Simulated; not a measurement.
Theory: DFT PBE, scalar-relativistic, plane waves, PAW. All cells share a 420 eV cutoff and Γ-centred k meshes spaced at most about 0.3 Å⁻¹ (about 0.25 or finer for metals, 2π included). No spin polarisation.

Each guess is relaxed in cell and atoms at zero pressure, on a coarse mesh first where it starts far from rest and then on a converged one. The steps can't lower the symmetry of the start, but it can rise. Energies are static (0 K, no zero-point motion).

This guess for GePt isn't its lowest structure:

```cif
data_structure
_symmetry_space_group_name_H-M 'P6/mmm'
_symmetry_Int_Tables_number 191
_cell_length_a 4.1914
_cell_length_b 4.1914
_cell_length_c 4.5173
_cell_angle_alpha 90.000
_cell_angle_beta 90.000
_cell_angle_gamma 120.000
_cell_volume 68.73
loop_
_atom_site_label
_atom_site_type_symbol
_atom_site_symmetry_multiplicity
_atom_site_Wyckoff_symbol
_atom_site_fract_x
_atom_site_fract_y
_atom_site_fract_z
_atom_site_occupancy
Ge1 Ge 2 c 0.33333 0.66667 0.00000 1
Pt1 Pt 2 d 0.33333 0.66667 0.50000 1
```

Question: What does it relax into?

Answer: P6/mmm at 17.2 Å³/atom → P6/mmm at 21.9 Å³/atom. Conventional cell: a = 4.526 Å, c = 4.949 Å. Ge is surrounded by 2 Pt at 2.47 Å and 3 Ge at 2.61 Å; Pt has 2 Ge at 2.47 Å and 3 Pt at 2.61 Å.

```
Ge Pt
1.0
     4.52553    0.00000    0.00000
    -2.26276    3.91922    0.00000
     0.00000    0.00000    4.94859
Ge Pt
2 2
Direct
  0.33333 0.66667 0.00000
  0.66667 0.33333 0.00000
  0.33333 0.66667 0.50000
  0.66667 0.33333 0.50000
```

Question: Compare it with the lowest GePt structure at this level.

Answer: It lies 0.62 eV/atom above the lowest of the 9 forms computed, a structure that the Crystallography Open Database (COD) lists, of the MnP type. Space group Pnma (No. 62), orthorhombic, a = 5.827 Å, b = 3.745 Å, c = 6.191 Å. Around Ge lie 6 Pt at 2.51–2.70 Å and 2 Ge at 3.07 Å; Pt has 6 Ge at 2.51–2.70 Å and 4 Pt at 3.00–3.04 Å. That form has 16.9 Å³/atom and no gap on its mesh, nor has the guess's end. Counting Ge atoms around Pt (those within 1.25 times the shortest such distance or 1.15 times the sum of covalent radii), the guess's end has Pt 2 and the lowest form has Pt 6. The guess's end holds Ge–Ge nets (shortest 2.61 Å); in the lowest form the shortest Ge–Ge distance is 3.07 Å.

These runs have no spin–orbit coupling, which can matter for Pt. Some types were kept out of the candidates beforehand, so the set may lack a known form.

The guess expands from 17.2 to 21.9 Å³/atom but keeps its stacked honeycomb nets, ending 0.62 eV/atom above the MnP-type form. The starting density was close to that of the lowest form, but with so few near neighbours it could be reached only through very short contacts, which the expansion relieves. The main penalty is probably the loss of Ge–Pt bonding: each Pt has 2 Ge neighbours instead of 6, so there is far less mixing of Pt d and Ge p states. The like-atom contacts within the nets compensate poorly. Both nets must share one in-plane lattice parameter, which leaves Ge–Ge at 2.61 Å, stretched relative to elemental germanium, and Pt–Pt at the same length, compressed relative to platinum metal. The preference for the MnP type agrees with the known structure of GePt. The hexagonal end point need not be a local minimum, since flat germanium nets tend to buckle and the retained symmetry forbids it.
